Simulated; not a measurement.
The system is MnAu2.

```
CELL_PARAMETERS angstrom
-1.68150 1.68150 4.29600
1.68150 -1.68150 4.29600
1.68150 1.68150 -4.29600
ATOMIC_POSITIONS crystal
Au 0.65000 0.65000 0.00000
Au 0.35000 0.35000 0.00000
Mn 0.00000 0.00000 0.00000
```

Base run:

| Item | Value |
| --- | --- |
| Program | unnamed code |
| Functional | PBEsol |
| Potentials or basis | all-electron LAPW, scalar-relativistic |
| Cutoff | 322 eV |
| Density cutoff | 1288 eV |
| Basis error allowed | 0.001 eV/atom |
| k mesh | 11 × 11 × 11 |
| Occupations | fermi-dirac, width 0.05 eV |
| Spin | collinear spin, ferromagnetic start |
| Starting moments | [0.0, 0.0, 4.0] μB |

Its results: band gap on the k mesh none (metal or under the smearing width); pressure 1.2 GPa; largest force 1.985 eV/Å.

Problem. The run is repeated on the same cell with these changes: basis error allowed from 0.001 eV/atom to 0.002 eV/atom; spin from collinear spin, ferromagnetic start to no spin polarisation. What comes out?

Solution. Band gap on the k mesh none (metal or under the smearing width); pressure -10.0 GPa; largest force 1.688 eV/Å.

Caveats: forces of over 1 eV/Å show positions far from the minimum, so gaps and moduli don't describe the material at rest.

Not every run made on this cell is shown here.

Timing: of two timed runs behind this (PBEsol single point; inputs of 3 atoms), the shorter took 31 s of wall time and the longer 71 s, on 4 threads of Arm Neoverse V2. Launch command: `dft run input.yaml --threads 4 --pin off --max-ram 12288MiB --backend cpu --events-out ev --progress --plain --runs-dir out`. The hosts were shared, so the times are rough. The program was a development build.
